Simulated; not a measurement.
## (Rb,Cs) mixing in the structure of RbCdF$_{3}$

The calculation used an electronic-structure code, DFT PBE, scalar-relativistic, plane waves, PAW. Run with 420 eV cutoff, 6×6×4 k-mesh, Gaussian smearing of 0.02 eV, no spin polarisation.

The relaxed crystal:

```xyz
15
Lattice="0.0000 -4.4929 4.4929 -4.4929 4.4929 0.0000 -4.4929 -4.4929 -4.4929" Properties=species:S:1:pos:R:3 pbc="T T T"
Rb   -4.4929   -4.4929   -4.4929
Rb   -4.4929   -4.4929    0.0000
Rb   -4.4929    0.0000    0.0000
Cd   -2.2464   -2.2464    2.2464
Cd   -6.7393   -2.2464   -2.2464
Cd   -2.2464   -2.2464   -2.2464
F    -4.4929   -2.2464    2.2464
F    -4.4929    2.2464    2.2464
F    -4.4929   -2.2464   -2.2464
F    -2.2464   -4.4929    2.2464
F    -2.2464    0.0000    2.2464
F    -6.7393    0.0000   -2.2464
F    -2.2464    2.2464    0.0000
F    -6.7393   -2.2464    0.0000
F    -2.2464   -2.2464    0.0000
```

Cs takes some of the 3 Rb sites (atoms counted from 1 in the order above); cell and atoms are relaxed within the symmetry of each ordered start. The mixing energy is per mixed site over the two end members in this structure and cell, which needn't be the stable phases, so a gain doesn't show that the mixture is stable. These are small ordered cells, not random alloys. Gaps are Kohn–Sham gaps, read on the k-mesh where the zone wasn't searched.

Spin-orbit coupling is left out, which matters for the bands and energies of heavy elements.

```
x(Cs) sites with Cs  ΔH_mix (meV/site) V (Å³/atom) excess V (%) space group gap (eV)
0.000           none                0.0        18.14          0.00  Pm-3m (221)      3.16
0.333              2                1.0        18.39          0.01  P-3m1 (164)      3.21
0.667            2 3                1.5        18.64         -0.02  P-3m1 (164)      3.25
1.000            all                0.0        18.89          0.00  Pm-3m (221)      3.28
```

Cost: 4 runs of about 11 core-minutes in all, on Arm Neoverse V1 (shared hosts).